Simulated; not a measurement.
# Mn3Si (Fm-3m): a series of runs

The runs below take Mn3Si through single point, equation of state, with LDA.

Program: an electronic-structure code. These are calculated values, not measurements. Logs are shortened: lines on timing, memory, paths and dates and some standing lists are left out, and cuts for length are marked.

## Step 1: Starting point

The structure is cubic, space group Fm-3m (No. 225). Conventional cell: a = 5.722 Å, b = 5.722 Å, c = 5.722 Å, α = 90.00°, β = 90.00°, γ = 90.00°. Mn (site symmetry -43m) has 4 Mn at 2.48 Å and 4 Si at 2.48 Å as nearest neighbours. Around Mn (site symmetry m-3m) lie 8 Mn at 2.48 Å. Si (site symmetry m-3m) is surrounded by 8 Mn at 2.48 Å.

## Step 2: Single point, LDA, collinear spin, ferromagnetic start, 11.01 Å³/atom (volume scaled by 0.94)

Contents of input.yaml:

```yaml
crystal:
  lattice:
    - [0.0, 2.802595857, 2.802595857]
    - [2.802595857, 0.0, 2.802595857]
    - [2.802595857, 2.802595857, 0.0]
  atoms:
    - { symbol: Mn, position: [0.75, 0.75, 0.75], spin: 4.0 }
    - { symbol: Mn, position: [0.25, 0.25, 0.25], spin: 4.0 }
    - { symbol: Mn, position: [0.5, 0.5, 0.5], spin: 4.0 }
    - { symbol: Si, position: [0.0, 0.0, 0.0] }
kpoints:
  mp_grid: { grid: [8, 8, 8] }
scf:
  occupations: { method: fermi_dirac, width: 0.05 }
hamiltonian:
  xc: lda
  pseudopotentials: { kind: all_electron, lapw: { basis_error: 0.002 } }
magnetization:
  spin_polarized: true
output:
  forces: true
  stress: true
  eigenvalues: true
```

Potentials or basis: all-electron LAPW, scalar-relativistic.

Launch:

```sh
$ dft run input.yaml --threads 4 --pin off --max-ram 12288MiB --backend cpu --events-out ev --progress --plain --runs-dir out
```

Output:

```text
Warning: RAYON_NUM_THREADS=4 ignored (pool sized by the plan → 4); use --threads N
LAPW: plane waves up to 8.812 Å⁻¹, error target 2.0e-3 eV per atom; small_component_spin mean_spin; Si in spheres of 1.214 Å, 12 of its electrons in bands, Dirac shells []; Mn in spheres of 1.214 Å, 15 of its electrons in bands, Dirac shells [] (how accurate: hamiltonian.pseudopotentials.lapw.basis_error, Limitations)
Engine: dft, aarch64-unknown-linux-gnu
Pseudopotentials: kind: all_electron
Pseudopotential: Mn, LAPW, valence charge 15, lapw/all_electron/scalar/gaussian/Mn, Koelling and Harmon's equation, gaussian nucleus
Pseudopotential: Si, LAPW, valence charge 12, lapw/all_electron/scalar/gaussian/Si, Koelling and Harmon's equation, gaussian nucleus
Functional definition: SPW92
  exchange = slater_x
  correlation = pw_c
Crystal: 4 atoms, lattice volume = 44.026 Å³
Basis set: ecut = 295.8605666513949 eV, 531 PW (Γ), exchange–correlation at level 2
Bands: 42, of which v1, the nominal top of the filled ones, is band 29 counted from 1 (28 counted from 0)
Symmetry: 48 space group operations
Space group: Fm-3m (ITA 225), of the structure as read, at distance tolerance 3.5e-5 Å
Magnetic group: BNS 225.116 (UNI 1618), of the structure as read, at distance tolerance 3.5e-5 Å
k-points: 29 of 512
Non-local potential: Mn, projectors of the file, none
Non-local potential: Si, projectors of the file, none
Initial density: superposition of atomic densities (chi_scale 0.1, normalization cell)
Starting moments: Σ|m| = 12 μB on 3 of 4 sites
Initial wavefunctions: plane waves of lowest kinetic energy (no species holds an atomic orbital)
Functional: x = slater, c = lda
iter 1 solved again at ethr=5.22e-4 eV; its pass at ethr=1.00e-1 eV (dr2=2.98e-1 eV) is discarded
SCF iter   1: F=—  HF=-102282.098856 eV  |F-HF|=—  |Δ(HF+E_count)|=         —  Δρ=1.32e-1 (↑1.31e-1 ↓1.32e-1)  dr2=2.97e-1  dr2_m=6.88e0  M=3.095 μB ∫|m|=3.194 μB  β_m=0.30  ethr=5.22e-4  ⟨swp⟩=2.4  Hψ=17043  notcnv=0
Mixer restart at iter 1: flushing history
preconditioner: auto → Kerker (q_TF=auto, 2.848 Å⁻¹)  [metal: Δε(μ)=0.007 eV  Ē_g=8.817 eV  σ=0.050 eV  W_gap=0.03  n_scr=14 (ndim 8)  ℏωp=28.0 eV  f_vac=0.000  D(μ)=3.07/eV (n_scr^D=26)]
spin=Collinear: Kerker preconditioning applied to the charge; magnetization (m = ρ↑ − ρ↓) channel mixes plain (no charge-response kernel on spin).
SCF iter   2: F=—  HF=-102280.118864 eV  |F-HF|=—  |Δ(HF+E_count)|=    1.98e0  Δρ=9.66e-2 (↑9.07e-2 ↓9.66e-2)  dr2=2.63e-1  dr2_m=3.50e0  M=2.972 μB ∫|m|=3.072 μB  β_m=0.65  ethr=5.22e-4  ⟨swp⟩=2.4  Hψ=7310  notcnv=0
SCF iter   3: F=—  HF=-102279.328240 eV  |F-HF|=—  |Δ(HF+E_count)|=   7.91e-1  Δρ=3.63e-2 (↑3.63e-2 ↓1.05e-2)  dr2=6.86e-1  dr2_m=1.48e-1  M=1.961 μB ∫|m|=2.050 μB  β_m=0.47  ethr=4.61e-4  ⟨swp⟩=3.0  Hψ=8347  notcnv=0
iter 4 solved again at ethr=2.37e-5 eV; its pass at ethr=4.61e-4 eV (dr2=1.35e-2 eV) is discarded
SCF iter   4: F=—  HF=-102278.591040 eV  |F-HF|=—  |Δ(HF+E_count)|=   7.37e-1  Δρ=1.41e-2 (↑1.41e-2 ↓1.15e-2)  dr2=1.35e-2  dr2_m=6.34e-2  M=1.804 μB ∫|m|=1.943 μB  β_m=0.73  ethr=2.37e-5  ⟨swp⟩=2.0  Hψ=12214  notcnv=0
SCF iter   5: F=—  HF=-102278.593840 eV  |F-HF|=—  |Δ(HF+E_count)|=         —  Δρ=1.25e-2 (↑1.25e-2 ↓7.23e-3)  dr2=1.72e-2  dr2_m=3.90e-2  M=1.608 μB ∫|m|=2.329 μB  β_m=0.87  ethr=2.37e-5  ⟨swp⟩=3.0  Hψ=7302  notcnv=0
the basis was enlarged: its passes take 1.4 MiB over the memory plan, 4 of 4 planned eigensolver slots
SCF iter   6: F=—  HF=-102278.684710 eV  |F-HF|=—  |Δ(HF+E_count)|=   9.09e-2  Δρ=1.16e-2 (↑1.16e-2 ↓3.34e-3)  dr2=1.42e-1  dr2_m=9.48e-3  M=1.230 μB ∫|m|=2.517 μB  β_m=0.66  ethr=2.37e-5  ⟨swp⟩=3.0  Hψ=7888  notcnv=0
SCF iter   7: F=—  HF=-102278.576564 eV  |F-HF|=—  |Δ(HF+E_count)|=   1.08e-1  Δρ=3.19e-3 (↑3.19e-3 ↓1.53e-3)  dr2=2.32e-3  dr2_m=1.97e-3  M=1.202 μB ∫|m|=3.108 μB  β_m=0.73  ethr=2.37e-5  ⟨swp⟩=3.0  Hψ=7919  notcnv=0
SCF iter   8: F=—  HF=-102278.574127 eV  |F-HF|=—  |Δ(HF+E_count)|=   2.44e-3  Δρ=6.36e-4 (↑5.73e-4 ↓6.36e-4)  dr2=9.87e-5  dr2_m=1.17e-4  M=1.180 μB ∫|m|=3.123 μB  β_m=0.76  ethr=4.06e-6  ⟨swp⟩=2.1  Hψ=6516  notcnv=0
SCF iter   9: F=—  HF=-102278.574121 eV  |F-HF|=—  |Δ(HF+E_count)|=   5.83e-6  Δρ=2.07e-4 (↑2.07e-4 ↓1.54e-4)  dr2=2.36e-5  dr2_m=1.01e-5  M=1.197 μB ∫|m|=3.076 μB  β_m=0.86  ethr=1.73e-7  ⟨swp⟩=2.2  Hψ=6528  notcnv=0
SCF iter  10: F=—  HF=-102278.574112 eV  |F-HF|=—  |Δ(HF+E_count)|=   8.48e-6  Δρ=4.01e-5 (↑3.42e-5 ↓4.01e-5)  dr2=3.66e-6  dr2_m=2.51e-8  M=1.195 μB ∫|m|=3.080 μB  β_m=0.93  ethr=4.15e-8  ⟨swp⟩=2.0  Hψ=6510  notcnv=0
SCF iter  11: F=—  HF=-102278.574112 eV  |F-HF|=—  |Δ(HF+E_count)|=   3.34e-7  Δρ=1.21e-5 (↑1.21e-5 ↓9.36e-6)  dr2=3.06e-7  dr2_m=8.05e-9  M=1.195 μB ∫|m|=3.079 μB  β_m=0.96  ethr=6.42e-9  ⟨swp⟩=2.0  Hψ=6510  notcnv=0
SCF iter  12: F=—  HF=-102278.574112 eV  |F-HF|=—  |Δ(HF+E_count)|=   4.56e-8  Δρ=2.94e-6 (↑2.94e-6 ↓2.03e-6)  dr2=1.59e-8  dr2_m=3.76e-10  M=1.195 μB ∫|m|=3.079 μB  β_m=0.91  ethr=5.36e-10  ⟨swp⟩=2.0  Hψ=6510  notcnv=0
SCF iter  13: F=-102278.574112 eV  HF=-102278.574112 eV  |F-HF|=1.70e-8  |Δ(HF+E_count)|=   6.81e-9  Δρ=1.55e-6 (↑1.55e-6 ↓1.06e-6)  dr2=4.52e-9  dr2_m=5.80e-11  M=1.195 μB ∫|m|=3.079 μB  ethr=2.79e-11  ⟨swp⟩=2.0  Hψ=6510  notcnv=0
SCF 1 converged in 13 iterations: F = -102278.574112 eV  dr2 = 4.52e-9
WARN: the starting moments were not kept: 2 of 3 ended reversed and 1 kept their direction, counting a site from 0.1 μB. The largest reversed, site 1 (counted from 0, in the order of the report's site_moments_mub), started with +4.0 μB and closes at -4.6e-1 μB in its sphere. The net magnetisation is 1.1e0 μB in size, at most 0.1 of the 12 μB that the starting moments add up to as vectors. The SCF closed on another magnetic arrangement than the starting moments describe; that does not show which of the two is lower. To try another start: change the starting moments (crystal.atoms[].spin, magnetization.per_species, magnetization.initial_magnetization, or on a non-collinear deck that types none of these the spinor_matrix: blocks that start its atoms; where the total moment is fixed, keep their sum and leave initial_magnetization as it is; typed ones take the place of any that the run laid by itself, positive ones on a crystal's lanthanoids without a Hubbard term where scf.initial_density.shell_occupations: [] is typed); see also scf.mixing.spin_hold.
SCF converged after 13 iterations
Magnetization: 1.1948 μB (29.0974 up, 27.9026 down)
Absolute magnetization: 3.0793 μB (∫|ρ↑−ρ↓|)
Spin contamination: 0.7238 ħ² per cell (⟨S²⟩ above its minimum at these occupations)
Per-site moments (μB) at R_I (Å): [(-0.45625446549244053, 1.2135595862680622), (-0.45625446549244053, 1.2135595862680622), (2.055805222924951, 1.2135595862680622), (0.026169560255933533, 1.2135595862680622)]
Free energy (F): -102278.574112 eV
Harris-Foulkes:  -102278.574112 eV  (|F-HF|=1.70e-8)
Internal energy: -102278.535195 eV  (E = F + TS)
E sigma→0 (E₀):  -102278.554654 eV
Entropy (-TS):   -0.038916 eV (-9.729 meV/atom)
Fermi energy:    18.907655 eV
--- Per-component energies (eV) ---
  E_band       = -1124.036875
  E_kinetic    = 103434.972778
  E_xc         = -4638.118871
  E_electrostatic = -201075.389102  (all electrons and nuclei)
  E_smearing   = -0.038916  (= −TS)
  E_closure    = 0.000000  (closes the sum)
  E_atoms      = -102239.590400  (free atoms, spherical and without spin; not in F)
  Σ components = -102278.574112   (vs F -102278.574112, Δ=0.00e0)
  Basis errors (estimates in eV, not in F): energy 4.2e-4 per atom: plane waves 3.4e-4 (1.8e-4 summed), levels above the bands 8.6e-107, relativity 5.3e-9, radial functions 7.4e-5, core shells 3.9e-8; eigenvalues (radial functions only) 3.1e-6; not estimated: angular momenta, meshes, grids; target (lapw.basis_error) 2.0e-3; muffin-tin radii Si 1.214 Å, Mn 1.214 Å
--- Forces (eV/Å), atoms counted from 1 ---
  atom   1  Mn    -0.00000000     0.00000000    -0.00000000
  atom   2  Mn    -0.00000000    -0.00000000     0.00000000
  atom   3  Mn     0.00000000    -0.00000000     0.00000000
  atom   4  Si    -0.00000000     0.00000000     0.00000000
  max |Σ_I F_I| component: 3.24e-17 eV/Å
--- Stress (GPa, compression-positive) ---
      -13.558103      -0.000000       0.000000
       -0.000000     -13.558103       0.000000
        0.000000       0.000000     -13.558103
  P = ⅓ Tr σ = -13.5581 GPa (-135.581 kbar)
--- Band table (eV; the first three rows and the last of 58) ---
  k-point 0 ↑: bands = ["-113.9011", "-70.7514", "-70.7514", "-70.7514", "-60.6616", "-59.0453", "-59.0139", "-29.7993", "-29.7993", "-29.7993", "-28.2605", "-28.2605", "-28.2605", "-28.1324", "-28.1324", "-28.1324", "7.6300", "14.8502", "14.8502", "15.0130", "15.0130", "15.0130", "16.3307", "16.3307", "16.3307", "18.9891", "18.9891", "19.5417", "19.5417", "19.5417", "20.2093", "20.2093", "22.9476", "23.9425", "23.9425", "23.9425", "25.2749", "25.2749", "25.2749", "28.9291", "28.9291", "28.9291"]
  k-point 1 ↑: bands = ["-113.9011", "-70.7514", "-70.7514", "-70.7514", "-60.6610", "-59.0445", "-59.0153", "-29.8008", "-29.8008", "-29.7996", "-28.2551", "-28.2551", "-28.2514", "-28.1425", "-28.1363", "-28.1363", "7.8488", "14.6021", "14.6021", "14.7534", "15.4466", "15.4466", "16.2524", "16.3171", "16.3171", "18.9505", "18.9505", "19.2548", "19.3581", "19.3581", "20.1767", "20.1767", "22.8791", "23.7426", "23.8771", "23.8771", "25.1304", "25.3202", "25.3202", "28.5909", "28.5909", "29.5343"]
  k-point 2 ↑: bands = ["-113.9011", "-70.7514", "-70.7514", "-70.7514", "-60.6595", "-59.0421", "-59.0193", "-29.8045", "-29.8045", "-29.7999", "-28.2406", "-28.2406", "-28.2300", "-28.1668", "-28.1476", "-28.1476", "8.4680", "14.0228", "14.4667", "14.4667", "16.0000", "16.0000", "16.0499", "16.3776", "16.3776", "18.7604", "18.7604", "18.8601", "19.0575", "19.0575", "19.9945", "19.9945", "21.6270", "23.5568", "23.7777", "23.7777", "25.1296", "25.1296", "26.3681", "28.7868", "28.7868", "30.0680"]
  k-point 28 ↓: bands = ["-113.8898", "-70.7386", "-70.7386", "-70.7386", "-59.4925", "-59.4925", "-58.4817", "-28.7911", "-28.7258", "-28.6894", "-28.6894", "-28.5836", "-28.5836", "-27.6400", "-27.6400", "-27.6096", "10.4330", "13.6640", "13.6640", "14.9659", "15.8270", "16.7735", "16.7735", "17.1309", "17.5240", "17.5240", "18.1451", "18.4219", "19.8332", "19.8332", "19.9758", "20.0201", "20.2818", "20.2818", "20.7589", "26.0590", "27.0142", "27.5563", "27.5563", "31.5854", "32.3316", "32.3316"]
```

Wall time 18 s (4 threads of Arm Neoverse V1, shared host); peak memory 0.64 GiB.

Results:

| Property | Result |
| --- | --- |
| Free energy | -102278.5741 eV |
| Pressure | -13.6 GPa |
| Band gap on the k mesh | none (metal or under the smearing width) |
| Net moment | 1.19 μB per cell |
| Absolute moment | 3.08 μB per cell |
| Site moments | Mn -0.46, +2.06; Si +0.03 μB |

Caveat: the starting moments weren't kept.

## Step 3: Single point, LDA, collinear spin, ferromagnetic start, 11.24 Å³/atom (volume scaled by 0.96)

Edit input.yaml of step 2 so:

```diff
@@ -2,5 +2,5 @@
   lattice:
-    - [0.0, 2.802595857, 2.802595857]
-    - [2.802595857, 0.0, 2.802595857]
-    - [2.802595857, 2.802595857, 0.0]
+    - [0.0, 2.8223330979, 2.8223330979]
+    - [2.8223330979, 0.0, 2.8223330979]
+    - [2.8223330979, 2.8223330979, 0.0]
   atoms:
```

Potentials or basis: all-electron LAPW, scalar-relativistic.

Launch:

```sh
$ dft run input.yaml --threads 4 --pin off --max-ram 12288MiB --backend cpu --events-out ev --progress --plain --runs-dir out
```

Wall time 19 s (4 threads of Arm Neoverse V1, shared host); peak memory 0.63 GiB.

It converged, with:

```yaml
Free_energy: -102278.4841 eV
Pressure: -17.1 GPa
Band_gap_on_the_k_mesh: none (metal or under the smearing width)
Net_moment: 1.11 μB per cell
Absolute_moment: 3.47 μB per cell
Site_moments: Mn -0.57, +2.20; Si +0.03 μB
```

Caveat: the starting moments weren't kept.

## Step 4: Single point, LDA, collinear spin, ferromagnetic start, 11.47 Å³/atom (volume scaled by 0.98)

Edit input.yaml of step 3 so:

```diff
@@ -2,5 +2,5 @@
   lattice:
-    - [0.0, 2.8223330979, 2.8223330979]
-    - [2.8223330979, 0.0, 2.8223330979]
-    - [2.8223330979, 2.8223330979, 0.0]
+    - [0.0, 2.8417980792, 2.8417980792]
+    - [2.8417980792, 0.0, 2.8417980792]
+    - [2.8417980792, 2.8417980792, 0.0]
   atoms:
```

Launch:

```sh
$ dft run input.yaml --threads 4 --pin off --max-ram 12288MiB --backend cpu --events-out ev --progress --plain --runs-dir out
```

Wall time 21 s (4 threads of Arm Neoverse V1, shared host); peak memory 0.64 GiB.

It converged, with:

```
Free energy            : -102278.3742 eV
Pressure               : -20.4 GPa
Band gap on the k mesh : none (metal or under the smearing width)
Net moment             : 1.06 μB per cell
Absolute moment        : 3.78 μB per cell
Site moments           : Mn -0.66, +2.33; Si +0.03 μB
```

Caveat: the starting moments weren't kept.

## Step 5: Single point, LDA, collinear spin, ferromagnetic start, 11.71 Å³/atom

Edit input.yaml of step 4 so:

```diff
@@ -2,5 +2,5 @@
   lattice:
-    - [0.0, 2.8417980792, 2.8417980792]
-    - [2.8417980792, 0.0, 2.8417980792]
-    - [2.8417980792, 2.8417980792, 0.0]
+    - [0.0, 2.861, 2.861]
+    - [2.861, 0.0, 2.861]
+    - [2.861, 2.861, 0.0]
   atoms:
```

Launch:

```sh
$ dft run input.yaml --threads 4 --pin off --max-ram 12288MiB --backend cpu --events-out ev --progress --plain --runs-dir out
```

It took 19 s on 4 threads of Arm Neoverse V1, shared host; peak memory 0.63 GiB.

Results (log left out):

| Quantity | Value |
| --- | --- |
| Free energy | -102278.2464 eV |
| Pressure | -23.3 GPa |
| Band gap on the k mesh | none (metal or under the smearing width) |
| Net moment | 1.04 μB per cell |
| Absolute moment | 4.04 μB per cell |
| Site moments | Mn -0.73, +2.44; Si +0.03 μB |

Caveat: the starting moments weren't kept.

## Step 6: Single point, LDA, collinear spin, ferromagnetic start, 11.94 Å³/atom (volume scaled by 1.02)

Edit input.yaml of step 5 so:

```diff
@@ -2,5 +2,5 @@
   lattice:
-    - [0.0, 2.861, 2.861]
-    - [2.861, 0.0, 2.861]
-    - [2.861, 2.861, 0.0]
+    - [0.0, 2.8799475721, 2.8799475721]
+    - [2.8799475721, 0.0, 2.8799475721]
+    - [2.8799475721, 2.8799475721, 0.0]
   atoms:
```

Potentials or basis: all-electron LAPW, scalar-relativistic.

Launch:

```sh
$ dft run input.yaml --threads 4 --pin off --max-ram 12288MiB --backend cpu --events-out ev --progress --plain --runs-dir out
```

Wall time 18 s (4 threads of Arm Neoverse V1, shared host); peak memory 0.58 GiB.

Results (log left out):

- Free energy: -102278.1027 eV
- Pressure: -25.9 GPa
- Band gap on the k mesh: none (metal or under the smearing width)
- Net moment: 1.03 μB per cell
- Absolute moment: 4.27 μB per cell
- Site moments: Mn -0.79, +2.54; Si +0.04 μB

Caveat: the starting moments weren't kept.

## Step 7: Single point, LDA, collinear spin, ferromagnetic start, 12.18 Å³/atom (volume scaled by 1.04)

Edit input.yaml of step 6 so:

```diff
@@ -2,5 +2,5 @@
   lattice:
-    - [0.0, 2.8799475721, 2.8799475721]
-    - [2.8799475721, 0.0, 2.8799475721]
-    - [2.8799475721, 2.8799475721, 0.0]
+    - [0.0, 2.8986490543, 2.8986490543]
+    - [2.8986490543, 0.0, 2.8986490543]
+    - [2.8986490543, 2.8986490543, 0.0]
   atoms:
```

Launch:

```sh
$ dft run input.yaml --threads 4 --pin off --max-ram 12288MiB --backend cpu --events-out ev --progress --plain --runs-dir out
```

It took 18 s on 4 threads of Arm Neoverse V1, shared host; peak memory 0.58 GiB.

It converged, with:

```
Free energy            : -102277.9445 eV
Pressure               : -28.2 GPa
Band gap on the k mesh : none (metal or under the smearing width)
Net moment             : 1.02 μB per cell
Absolute moment        : 4.46 μB per cell
Site moments           : Mn -0.84, +2.63; Si +0.04 μB
```

Caveat: the starting moments weren't kept.

## Step 8: Single point, LDA, collinear spin, ferromagnetic start, 12.41 Å³/atom (volume scaled by 1.06)

Edit input.yaml of step 7 so:

```diff
@@ -2,5 +2,5 @@
   lattice:
-    - [0.0, 2.8986490543, 2.8986490543]
-    - [2.8986490543, 0.0, 2.8986490543]
-    - [2.8986490543, 2.8986490543, 0.0]
+    - [0.0, 2.9171122849, 2.9171122849]
+    - [2.9171122849, 0.0, 2.9171122849]
+    - [2.9171122849, 2.9171122849, 0.0]
   atoms:
```

Launch:

```sh
$ dft run input.yaml --threads 4 --pin off --max-ram 12288MiB --backend cpu --events-out ev --progress --plain --runs-dir out
```

It took 20 s on 4 threads of Arm Neoverse V1, shared host; peak memory 0.58 GiB.

It converged, with:

```
Free energy            : -102277.7736 eV
Pressure               : -30.2 GPa
Band gap on the k mesh : none (metal or under the smearing width)
Net moment             : 1.01 μB per cell
Absolute moment        : 4.64 μB per cell
Site moments           : Mn -0.89, +2.71; Si +0.04 μB
```

Caveat: the starting moments weren't kept.

## Step 9: Equation of state, LDA, collinear spin, ferromagnetic start

Potentials or basis: all-electron LAPW, scalar-relativistic.

No new run: the results of the series are fitted here.

Results:

```
Equilibrium volume : 10.30 Å³/atom (rough: see the caveat)
Bulk modulus       : 231 GPa (rough)
```

Energy against volume, from the lowest point:
```csv
volume (Å³/atom),energy (meV/atom)
11.007,0.00
11.241,22.50
11.475,49.98
11.709,81.93
11.943,117.85
12.177,157.40
12.412,200.13
```

Caveat: the minimum lies near or beyond the end of the volumes run; the starting moments weren't kept.

## Step 10: For comparison

An earlier run on the cell as given: functional PBE; potentials or basis all-electron LAPW, scalar-relativistic; cutoff 305 eV (chosen from the basis error); basis error allowed 0.001 eV/atom; k mesh 8 × 8 × 8; occupations fermi-dirac, width 0.05 eV; collinear spin, ferromagnetic start; starting moments [4.0, 4.0, 4.0, 0.0] μB.

* Pressure: -8.1 GPa
* Band gap on the k mesh: none (metal or under the smearing width)
* Net moment: 1.01 μB per cell
* Absolute moment: 4.57 μB per cell
* Site moments: Mn -0.86, +2.67; Si +0.04 μB
